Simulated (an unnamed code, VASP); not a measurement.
# One calculation of Ag, two programs

```xyz
1
Lattice="-1.6557 1.6557 1.6557 1.6557 -1.6557 1.6557 1.6557 1.6557 -1.6557" Properties=species:S:1:pos:R:3 pbc="T T T"
Ag    0.0000    0.0000    0.0000
```

This isn't the form of Ag at room conditions, which is fcc.

Alike in both runs: task relaxation of cell and atoms; functional RPBE; dispersion D3(BJ); k mesh 11 × 11 × 11; occupations fermi-dirac, width 0.05 eV; no spin polarisation.

```csv
,VASP,unnamed code
version,VASP 6.6.1,unnamed code
potentials or method,"VASP PAW PBE potentials, release 64 (Ag)",unnamed-code PAW
plane-wave cutoff (eV),600,420
valence electrons in the cell,11,19
```

VASP gave:

```
gap on the k mesh at the Fermi level, each at its own relaxed structure (eV) : none
relaxed volume (Å³/atom)                                                     : 14.20
relaxed cell length with the largest relative difference (Å)                 : 2.642
energy change over the relaxation (meV/atom)                                 : -463
```

Question: Which values does the unnamed code return?

Answer: gap on the k mesh at the Fermi level, each at its own relaxed structure (eV): none; relaxed volume (Å³/atom): 14.23; relaxed cell length with the largest relative difference (Å): 2.644; energy change over the relaxation (meV/atom): -457.

A gap of «none» marks a metal or a gap that the smearing closes. The two sets of potentials don't hold the same shells in valence.

Caveats: the volume moved by over 15 %; pairwise dispersion overbinds metals, which lowers pressure and volume; the PAW data sets were made with another functional, which shifts forces and pressure a little (VASP); the plane-wave basis is chosen anew once the cell has moved, so the energies of steps on either side of that aren't comparable (unnamed code); the PAW data sets come from PBE, with cores solved anew for the run's functional, which leaves a small shift of forces and pressure (unnamed code).

How long it took:

|  | VASP | unnamed code |
| --- | --- | --- |
| wall time | not given | 3.3 s |
| run on | 1 core | 2 threads |
| processor | AMD EPYC 9R45 (Zen 5) | Arm Neoverse V1 |
| launch command | `mpirun -np 1 vasp_std > vasp.out` | `dft run input.yaml --threads 2 --pin off --max-ram 5632MiB --backend cpu --events-out ev --progress --plain --runs-dir out` |

Each run was timed once on a shared host, so it is rough. The unnamed code's time covers its whole relaxation, of 6 steps. The unnamed code was a development build. These times show the scale of the cost.
